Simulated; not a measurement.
ethylene glycol on a (101) slab of Sn (I4/mmm (No. 139)), 3 planes, outer planes Sn (top) and Sn (bottom), 1 a cell of 58.7 Å², relaxed and still whole (its atoms last):

```xyz
28
Lattice="9.7699 0.0000 0.0000 -3.2566 6.0108 0.0000 0.0000 0.0000 25.9123" Properties=species:S:1:pos:R:3 pbc="T T T"
Sn    0.0000    1.7645    8.0000
Sn   -1.6283    4.7698    8.0000
Sn    3.2566    1.7645    8.0000
Sn    1.6283    4.7698    8.0000
Sn    6.5133    1.7645    8.0000
Sn    4.8850    4.7698    8.0000
Sn    0.0010    3.7076   10.5285
Sn    1.6129    0.6844   10.5349
Sn    3.2537    3.6711   10.5312
Sn    4.8918    0.6894   10.5301
Sn    6.5109    3.7176   10.5210
Sn    8.1684    0.6936   10.5250
Sn    0.0063    5.6244   13.0680
Sn    1.6196    2.6139   13.0735
Sn    3.2774    5.6181   13.0199
Sn    4.8841    2.6125   13.0589
Sn    6.5332    5.6149   13.1127
Sn    8.1326    2.6399   13.0376
O     7.1632   -0.3064   16.6363
C     8.2329    0.6499   16.6455
C     9.5069   -0.1086   16.9644
O     9.7153   -1.1763   16.0319
H     6.5351   -0.0561   15.9345
H     8.3258    1.1328   15.6571
H     8.0515    1.4349   17.3990
H    10.3765    0.5584   16.8928
H     9.4590   -0.5114   17.9911
H     8.8428   -1.6110   15.9519
```

Computed with DFT PBE+D3(BJ), scalar-relativistic, plane waves, PAW. Plane waves to 420 eV, a k mesh through Γ of 2×3×1 on the computed 28-atom cell and Gaussian smearing (0.10 eV); no spin polarisation. A dipole correction removes the field between periodic images along c.

It binds with 0.42 eV a molecule against the clean slab and the free molecule (no zero-point or thermal terms); its shortest contact is H–Sn 2.93 Å. Take first-order desorption with no barrier to adsorption, no reaction on the face and an assumed prefactor of 10^13 s⁻¹.

Q: How long does a molecule stay at 573 K?

A: τ = ν⁻¹·exp(E/k_BT) with k_BT = 0.0494 eV: E/k_BT = 8.5, so τ ≈ 5×10^-10 s. At about one hit a site a second (10⁻⁶ mbar) the coverage is near τ × 1 s⁻¹, so a layer needs more than atmospheric pressure.

Q: Where does its peak lie in a desorption experiment heated at 5 K/s?

A: The peak obeys E/(k_B·T_p²) = (ν/β)·exp(−E/k_BT_p). Solving gives T_p ≈ 162 K (E/k_BT_p = 30.0). An error of 0.1 eV in E moves it by about 39 K, and larger molecules have larger prefactors, which lowers it.

Q: Is this physisorption or chemisorption?

A: The tightest contact, O–Sn 3.02 Å, is 1.47 times the sum of covalent radii, and deformation and lateral interaction add up to -0.01 eV; under 0.01 e cross the plane between them. This is physisorption.

The reference crystal is a form of Sn, which isn't its usual structure.

Wall times, where recorded: PBE+D3(BJ) cell relaxation, 2.8 s; PBE+D3(BJ) single point (3 runs, 10 to 28 atoms), 6.6 to 46 s each; PBE+D3(BJ) relaxation (4 runs, 10 to 28 atoms), 35 s to 13 min each. They ran on 4 threads of various AMD EPYC, Arm Neoverse and Intel Xeon processors. Launch command of the longest: `dft run input.yaml --threads 4 --pin off --max-ram 10240MiB --backend cpu --events-out ev --progress --plain --runs-dir out`. This isn't a like-for-like benchmark. The hosts were shared, so the times are rough. The program was a development build.
